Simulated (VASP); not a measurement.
Something may be wrong with this VASP 6.6.1 calculation of LiTaO3.

The input INCAR:

```
PREC = Accurate ; ENCUT = 520
EDIFF = 1E-16 ; ISMEAR = -1
SIGMA = 0.05 ; LREAL = F
LASPH = T ; NELM = 62
ALGO = Normal ; ISIF = 2
LWAVE = F ; LCHARG = T
LMAXMIX = 4 ; GGA = PE
```

File KPOINTS:

```
regular mesh
0
Gamma
  5 5 5
```

Contents of POSCAR:

```
LiTaO3
1.0
    2.5770000000      1.4878316437      4.5943333333
   -2.5770000000      1.4878316437      4.5943333333
    0.0000000000     -2.9756632874      4.5943333333
Ta O Li
2 6 2
Direct
    0.4991000000      0.4991000000      0.4991000000
    0.9991000000      0.9991000000      0.9991000000
    0.1363000000      0.7735700000      0.3807300000
    0.7735700000      0.3807300000      0.1363000000
    0.3807300000      0.1363000000      0.7735700000
    0.8807300000      0.2735700000      0.6363000000
    0.6363000000      0.8807300000      0.2735700000
    0.2735700000      0.6363000000      0.8807300000
    0.2192000000      0.2192000000      0.2192000000
    0.7192000000      0.7192000000      0.7192000000
```

Potentials or basis: VASP PAW PBE potentials, release 64 (Ta_pv, O, Li_sv).

Run with:

```console
$ cat potpaw_PBE.64/Ta_pv/POTCAR potpaw_PBE.64/O/POTCAR potpaw_PBE.64/Li_sv/POTCAR > POTCAR
$ mpirun -np 1 vasp_std > vasp.out
```

OUTCAR:

```text
PREC = Accurate
   ENCUT = 520
   EDIFF = 1E-16
   ISMEAR = -1
   LREAL = F
   LASPH = T
   NELM = 62
   ISIF = 2
   GGA = PE

 ion  position               nearest neighbor table
   1  0.499  0.499  0.499-   5 1.91   4 1.91   3 1.91   7 2.07   8 2.07   6 2.07  10 3.03   9 3.07
                             9 3.07   9 3.07
   2  0.999  0.999  0.999-   7 1.91   6 1.91   8 1.91   5 2.07   3 2.07   4 2.07   9 3.03  10 3.07
                            10 3.07  10 3.07
   3  0.136  0.774  0.381-   1 1.91  10 2.04   2 2.07
[... 1000 lines left out ...]

 VOLUME and BASIS-vectors are now :
 -----------------------------------------------------------------------------
  energy-cutoff  :      520.00
  volume of cell :      105.69
      direct lattice vectors                 reciprocal lattice vectors
     2.577000000  1.487831644  4.594333333     0.194024059  0.112019843  0.072553145
    -2.577000000  1.487831644  4.594333333    -0.194024059  0.112019843  0.072553145
     0.000000000 -2.975663287  4.594333333     0.000000000 -0.224039685  0.072553145

 POSITION                                       TOTAL-FORCE (eV/Angst)
 -----------------------------------------------------------------------------------
      0.00000      0.00000      6.87910         0.000000      0.000000      0.265671
      0.00000      0.00000     13.77060         0.000000      0.000000      0.265671
     -1.64224      0.22081      5.92945        -0.248022     -0.128061     -0.071462
      1.01235      1.31182      5.92945         0.013107      0.278824     -0.071462
      0.62990     -1.53263      5.92945         0.234916     -0.150763     -0.071462
      1.56465     -0.17601      8.22661        -0.013107      0.278824     -0.071462
     -0.62990      1.44303      8.22661        -0.234916     -0.150763     -0.071462
     -0.93476     -1.26702      8.22661         0.248022     -0.128061     -0.071462
      0.00000      0.00000      3.02123         0.000000     -0.000000     -0.051285
      0.00000      0.00000      9.91273         0.000000      0.000000     -0.051285
 -----------------------------------------------------------------------------------
    total drift:                               -0.000000      0.000000     -0.001073

  FREE ENERGIE OF THE ION-ELECTRON SYSTEM (eV)
  ---------------------------------------------------
  free  energy   TOTEN  =       -84.3283394117 eV

  energy  without entropy=      -84.3283394117  energy(sigma->0) =      -84.32833941
```

On the terminal:

```text
POSCAR found type information on POSCAR TaO Li
[... 25 lines left out ...]
 -----------------------------------------------------------------------------
```

Task: How did it end, and where is the flaw?

Result: The calculation stopped without meeting its thresholds. The input holds a flaw that was put in on purpose: threshold below the noise (EDIFF = 1e-16).

Of two timed runs behind this (inputs of 10 atoms; 1 unconverged or failed), the shorter lasted 3.6 min of wall time and the longer 4.6 min, on one MPI rank of AMD EPYC 9R45 (Zen 5). The hosts were shared with other jobs, which can slow a run.
